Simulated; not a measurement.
input.yaml

```yaml
crystal:
  lattice:
    - [0.0, 2.4991196901, 2.4991196901]
    - [2.4991196901, 0.0, 2.4991196901]
    - [2.4991196901, 2.4991196901, 0.0]
  atoms:
    - { symbol: Th, position: [0.0, 0.0, 0.0] }
hamiltonian:
  xc: pbe
  pseudopotentials:
    kind: paw_fr
    paw:
      Th: "pseudopotentials/Th.paw"
basis:
  ecutwfc: 420
  fft_grid_basis: typed
kpoints:
  mp_grid: { grid: [11, 11, 11], shift: [0, 0, 0] }
magnetization:
  noncollinear: true
  spin_orbit: true
scf:
  occupations: { method: fermi_dirac, width: 0.1 }
```

and its output:

```
Engine: dft, aarch64-unknown-linux-gnu
Pseudopotentials: kind: paw_fr
Pseudopotential: Th, paw_fr, valence charge 12, recommended cutoff 420 eV (normal) 
Functional definition: PBE
  parameter kappa = 0.804
  parameter beta = 0.06672455060314922
  exchange = pbe_x(kappa = kappa, mu = beta*pi^2/3)
  correlation = pbe_c(beta = beta)
non-collinear run that drives no moment, with spin-orbit: no starting moment large enough to seed its density (crystal.atoms[].spin), no starting occupations that ask for one, no magnetisation constraint and no magnetic field, so the semilocal B_xc is pinned to zero
Crystal: 1 atoms, lattice volume = 31.217 Å³
Basis set: ecut = 420 eV, 609 PW (Γ)
Bands: 20, of which v1, the nominal top of the filled ones, is band 12 counted from 1 (11 counted from 0)
Symmetry: 48 space group operations + 48 with time reversal
Magnetic group: BNS 225.117 (UNI 1619), of the structure as read, at distance tolerance 3.1e-5 Å
k-points: 56 of 1331
Projection manifold: j_resolved (fully-relativistic pseudo-atomic orbitals)
Non-local potential: Th, projectors of the file, l = 0: 3, l = 1: 4, l = 2: 4, l = 3: 6
PAW form: soft (Blöchl's): semilocal exchange-correlation on the pseudo side does not see the compensation charge
PAW one-centre angular grid: Th, 590 points (default); XC on 64 Gauss nodes
Initial density: superposition of atomic densities (chi_scale 0.1, normalization cell)
Initial wavefunctions: pseudopotential atomic-orbital guess
Functional: x = pbe(κ = 0.804, μ = 0.2195149727645171), c = pbe(β = 0.06672455060314922)
SCF iter   1: F=—  HF=-13307.154030 eV  |F-HF|=—  |Δ(HF+E_count)|=         —  Δρ=3.04e-2  dr2=4.35e-1  dr2_m=0.00e0 (ungated)  ethr=3.10e-3  |M|=0.00e0 ∫|m|=0.00e0 μB  |m|>n=0.0e0 m-floor=0.0e0 τ_xc=0.0e0  β_m=0.30  ⟨swp⟩=4.2  Hψ=3046  notcnv=0
SCF iter   2: F=—  HF=-13307.073685 eV  |F-HF|=—  |Δ(HF+E_count)|=   8.03e-2  Δρ=2.28e-2  dr2=2.48e-1  dr2_m=0.00e0 (ungated)  ethr=3.10e-3  |M|=0.00e0 ∫|m|=0.00e0 μB  |m|>n=0.0e0 m-floor=0.0e0 τ_xc=0.0e0  β_m=0.65  ⟨swp⟩=2.0  Hψ=973  notcnv=0
SCF iter   3: F=—  HF=-13306.965397 eV  |F-HF|=—  |Δ(HF+E_count)|=   1.08e-1  Δρ=2.83e-3  dr2=2.10e-3  dr2_m=0.00e0 (ungated)  ethr=2.06e-3  |M|=0.00e0 ∫|m|=0.00e0 μB  |m|>n=0.0e0 m-floor=0.0e0 τ_xc=0.0e0  β_m=0.81  ⟨swp⟩=3.2  Hψ=1256  notcnv=0
SCF iter   4: F=—  HF=-13306.966192 eV  |F-HF|=—  |Δ(HF+E_count)|=   7.95e-4  Δρ=6.66e-4  dr2=2.19e-4  dr2_m=0.00e0 (ungated)  ethr=1.75e-5  |M|=0.00e0 ∫|m|=0.00e0 μB  |m|>n=0.0e0 m-floor=0.0e0 τ_xc=0.0e0  β_m=0.82  ⟨swp⟩=2.0  Hψ=1132  notcnv=0
SCF iter   5: F=—  HF=-13306.966104 eV  |F-HF|=—  |Δ(HF+E_count)|=   8.85e-5  Δρ=4.74e-5  dr2=7.67e-7  dr2_m=0.00e0 (ungated)  ethr=1.82e-6  |M|=0.00e0 ∫|m|=0.00e0 μB  |m|>n=0.0e0 m-floor=0.0e0 τ_xc=0.0e0  β_m=0.87  ⟨swp⟩=2.4  Hψ=885  notcnv=0
SCF iter   6: F=—  HF=-13306.966103 eV  |F-HF|=—  |Δ(HF+E_count)|=   4.57e-7  Δρ=8.97e-6  dr2=3.82e-8  dr2_m=0.00e0 (ungated)  ethr=8.33e-10  |M|=0.00e0 ∫|m|=0.00e0 μB  |m|>n=0.0e0 m-floor=0.0e0 τ_xc=0.0e0  β_m=0.85  ⟨swp⟩=3.0  Hψ=1387  notcnv=0
SCF iter   7: F=-13306.966103 eV  HF=-13306.966103 eV  |F-HF|=7.64e-11  |Δ(HF+E_count)|=   1.23e-8  Δρ=6.07e-7  dr2=1.28e-10  dr2_m=0.00e0 (ungated)  ethr=3.18e-10  |M|=0.00e0 ∫|m|=0.00e0 μB  |m|>n=0.0e0 m-floor=0.0e0 τ_xc=0.0e0  ⟨swp⟩=1.0  Hψ=1688  notcnv=0
SCF 1 converged in 7 iterations: F = -13306.966103 eV  dr2 = 1.28e-10
SCF converged after 7 iterations
Magnetization: |M| = 0.0000 μB,  M = (+0.0000, +0.0000, +0.0000) μB
Absolute magnetization: 0.0000 μB (∫|m|)
  site 0: m = (+0.0000, +0.0000, +0.0000) μB, |m| = 0.0000 μB  (R = 1.46 Å)
Free energy (F): -13306.966103 eV
Harris-Foulkes:  -13306.966103 eV  (|F-HF|=7.64e-11)
Internal energy: -13306.925197 eV  (E = F + TS)
E sigma→0 (E₀):  -13306.945650 eV
Entropy (-TS):   -0.040906 eV (-40.906 meV/atom)
Fermi energy:    16.224962 eV
--- Per-component energies (eV) ---
  E_band       = 3.350686
  E_kinetic    = 228.429422
  E_local      = -309.113937  (includes V_loc(G=0)·N_el)
  E_nonlocal   = 156.279564
  E_hartree    = 76.336387
  E_xc         = -389.998964
  E_vxc        = -177.959126  (∫ρ·V_xc dr)
  E_paw        = -12117.829196  (= ΣΔE_a)
  E_vpaw       = -46.958186  (= ΣTr[D̂ρ^β])
  E_aug_tail   = -0.000000  (compensation charges beyond the density's cutoff)
  E_ewald      = -951.028473
  E_smearing   = -0.040906  (= −TS)
  E_closure    = 0.000000  (closes the sum)
  Σ components = -13306.966103   (vs F -13306.966103, Δ=0.00e0)
```

Timing: the run behind this needed 2.4 s of wall time on 4 threads (processor not recorded). The program was a development build.
